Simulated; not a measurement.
ZrO2 (P2_1/c) from a database of computed structures, relaxed with r2SCAN in a PAW code. Space group P2_1/c (No. 14), monoclinic; a = 5.154 Å, b = 5.226 Å, c = 5.331 Å, β = 99.4° in the conventional setting, 11.80 Å³ an atom. Zr has 7 O at 2.05–2.27 Å; O has 3 Zr at 2.05–2.16 Å; O has 4 Zr at 2.15–2.27 Å.

The axes x, y and z are those of this cell:
```
CELL_PARAMETERS angstrom
5.15391 0.00000 0.00128
0.00000 5.22593 0.00000
-0.87255 0.00000 5.25890
ATOMIC_POSITIONS crystal
Zr 0.72387 0.95788 0.79028
Zr 0.72387 0.54212 0.29028
Zr 0.27613 0.45788 0.70972
Zr 0.27613 0.04212 0.20972
O 0.06891 0.16702 0.84457
O 0.06891 0.33298 0.34457
O 0.55036 0.25729 0.02213
O 0.44964 0.75729 0.47787
O 0.55036 0.24271 0.52213
O 0.44964 0.74271 0.97787
O 0.93109 0.66702 0.65543
O 0.93109 0.83298 0.15543
```

Unstrained: The PBE gap is indirect, 3.663 eV (Γ to Y₂), below the direct gap of 3.731 eV at k = (-1/2, 0, 1/6). The r2SCAN gap is indirect, 4.155 eV (Γ to Y₂), below the direct gap of 4.219 eV at k = (-1/2, 0, 1/6). HSE06 gives an indirect gap of 5.208 eV, from Γ to Y₂; the least direct gap is 5.280 eV at k = (-1/2, 0, 1/6). Meshes: PBE 6×6×6, r2SCAN 6×6×6, HSE06 4×4×4. Strains are changes of length per length. After each strain the atoms were relaxed again with r2SCAN within the symmetry that the strain leaves, so tilts or polar shifts that break it weren't tested; points keep the names that they have in the unstrained zone. Calculated for a static, non-magnetic cell.

(1) Estimate what isotropic +1.0 % on every length does to the gap.

(2) Apply isotropic +2.0 % on every length. How far does the gap move, against the unstrained cell?

(3) Estimate what isotropic -1.0 % on every length does to the gap.

(4) Apply isotropic -2.0 % on every length. How far does the gap move, against the unstrained cell?

(5) Estimate what isotropic +3.0 % on every length does to the gap.

(6) Apply isotropic -3.0 % on every length. How far does the gap move, against the unstrained cell?

(7) Order the strained cells by their HSE06 gap, smallest first.
A. isotropic +2.0 % on every length
B. isotropic +1.0 % on every length
C. isotropic -3.0 % on every length
D. isotropic -1.0 % on every length
E. isotropic +3.0 % on every length
F. isotropic -2.0 % on every length

Answers

(1) PBE: the gap goes from 3.663 to 3.666 eV (+0.003 eV). r2SCAN: the gap goes from 4.155 to 4.155 eV (0.000 eV). HSE06: the gap goes from 5.208 to 5.208 eV (0.000 eV). The r2SCAN energy rises by 6.6 meV an atom.

(2) PBE: the gap goes from 3.663 to 3.696 eV (+0.033 eV); the edges go from Γ → Y₂ to Γ → (0.458, 0, 1/8). r2SCAN: the gap goes from 4.155 to 4.179 eV (+0.024 eV); the edges go from Γ → Y₂ to Γ → (0.458, 0, 1/8). HSE06: the gap goes from 5.208 to 5.238 eV (+0.030 eV); the edges go from Γ → Y₂ to Γ → (0.458, 0, 1/8). The r2SCAN energy rises by 25.6 meV an atom.

(3) PBE: the gap goes from 3.663 to 3.717 eV (+0.054 eV). r2SCAN: the gap goes from 4.155 to 4.215 eV (+0.060 eV). HSE06: the gap goes from 5.208 to 5.269 eV (+0.061 eV). The r2SCAN energy rises by 6.7 meV an atom.

(4) PBE: the gap goes from 3.663 to 3.874 eV (+0.211 eV); the edges go from Γ → Y₂ to (-1/8, 0, 0.104) → (0.458, 0, 0.109). r2SCAN: the gap goes from 4.155 to 4.377 eV (+0.222 eV); the edges go from Γ → Y₂ to (-1/8, 0, 0.104) → (0.458, 0, 0.109). HSE06: the gap goes from 5.208 to 5.447 eV (+0.239 eV); the edges go from Γ → Y₂ to (-1/8, 0, 0.104) → (0.458, 0, 0.109). The r2SCAN energy rises by 26.5 meV an atom.

(5) PBE: the gap goes from 3.663 to 3.824 eV (+0.161 eV); the edges go from Γ → Y₂ to Γ → (0.458, 0, 1/8). r2SCAN: the gap goes from 4.155 to 4.311 eV (+0.156 eV); the edges go from Γ → Y₂ to Γ → (0.458, 0, 1/8). HSE06: the gap goes from 5.208 to 5.373 eV (+0.165 eV); the edges go from Γ → Y₂ to Γ → (0.458, 0, 1/8). The r2SCAN energy rises by 54.5 meV an atom.

(6) PBE: the gap goes from 3.663 to 4.059 eV (+0.396 eV); the edges go from Γ → Y₂ to (0.161, 0, -0.177) → (0.417, 0, 0.271). r2SCAN: the gap goes from 4.155 to 4.565 eV (+0.410 eV); the edges go from Γ → Y₂ to (0.161, 0, -0.177) → (0.417, 0, 0.271). HSE06: the gap goes from 5.208 to 5.657 eV (+0.449 eV); the edges go from Γ → Y₂ to (0.161, 0, -0.177) → (0.417, 0, 0.271). The r2SCAN energy rises by 59.8 meV an atom.

(7) B (5.21 eV), A (5.24 eV), D (5.27 eV), E (5.37 eV), F (5.45 eV), C (5.66 eV).

Where an edge lies off the special points, it is a point of the mesh or the k point where a search put PBE's edge or least direct gap, reused for the other functionals, whose own edges may lie a little apart.

Coordinates of k points refer to the reciprocal vectors of the primitive cell of the runs.

The meshes of the hybrids are coarse, so their gaps aren't converged to the digits shown.

Wall-clock times with 12 atoms in the input: PBE single point (7 runs), 3.4 to 14 s each; r2SCAN single point (7 runs), 4.1 to 7.9 s each; HSE06 single point (7 runs), 80 to 96 s each. They ran on one NVIDIA H100 GPU, with 2 threads of AMD EPYC 7R13 (Zen 3). Each time covers all that its run computed. The hosts were shared, so the times are rough. The program was a development build.
